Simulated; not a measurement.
BaP₂Ir₂: frozen-core PAW against all-electron methods

```xyz
5
Lattice="-1.9730 1.9730 6.2860 1.9730 -1.9730 6.2860 1.9730 1.9730 -6.2860" Properties=species:S:1:pos:R:3 pbc="T T T"
Ba    0.0000    0.0000    0.0000
P     0.0000    0.0000    4.4291
P     0.0000    0.0000    8.1429
Ir    0.0000    1.9730    3.1430
Ir    1.9730    0.0000    3.1430
```

Atoms are numbered in the order listed.

The cell is COD entry 1531850, as deposited and not checked against the literature; nothing was relaxed.

No spin–orbit coupling, which matters for the heavy atoms here.

Levels of theory: DFT, PBE, PAW with the program's default frozen-core files, scalar-relativistic; DFT, PBE, all-electron PAW with datasets made for the crystal, scalar-relativistic; DFT, PBE, all-electron LAPW, scalar-relativistic.

For PAW: a Γ-centred 9×9×12 k mesh, Fermi–Dirac smearing of 0.05 eV, cutoff 420 eV, no spin polarisation; this mesh doesn't keep the crystal's whole symmetry, which leaves small spurious terms. The crystal-made all-electron datasets (AE datasets) take a cutoff of 280 eV at this cell. LAPW targets a basis error of 1 meV/atom. The runs share mesh, smearing and spin set-up. Plane-wave (PAW) pressures include the program's estimate of the Pulay term.

Stress and pressure are positive in compression.

Levels count from the Fermi level.

```json
{"quantity": "pressure (GPa)", "PAW": "4.14", "AE datasets": "4.16", "LAPW": "4.16"}
{"quantity": "stress xx (GPa)", "PAW": "4.39", "AE datasets": "4.42", "LAPW": "4.43"}
{"quantity": "stress zz (GPa)", "PAW": "3.64", "AE datasets": "3.64", "LAPW": "3.64"}
{"quantity": "force on P2, z (eV/Å)", "PAW": "0.320", "AE datasets": "0.320", "LAPW": "0.320"}
{"quantity": "highest filled level at P (eV)", "PAW": "-1.981", "AE datasets": "-1.979", "LAPW": "-1.979"}
{"quantity": "lowest empty level at P (eV)", "PAW": "0.852", "AE datasets": "0.855", "LAPW": "0.854"}
{"quantity": "highest filled level at M (eV)", "PAW": "-0.672", "AE datasets": "-0.671", "LAPW": "-0.671"}
{"quantity": "lowest empty level at M (eV)", "PAW": "0.629", "AE datasets": "0.633", "LAPW": "0.633"}
{"quantity": "highest filled level at Γ (eV)", "PAW": "-1.025", "AE datasets": "-1.024", "LAPW": "-1.024"}
{"quantity": "lowest empty level at Γ (eV)", "PAW": "0.091", "AE datasets": "0.091", "LAPW": "0.091"}
```

PAW's pressure differs from the LAPW value by -0.02 GPa.

Run times: 3 timed runs behind this (inputs of 5 atoms) took 38 s to 3.2 min of wall time each, on 2 threads (processor not recorded). The program was a development build.
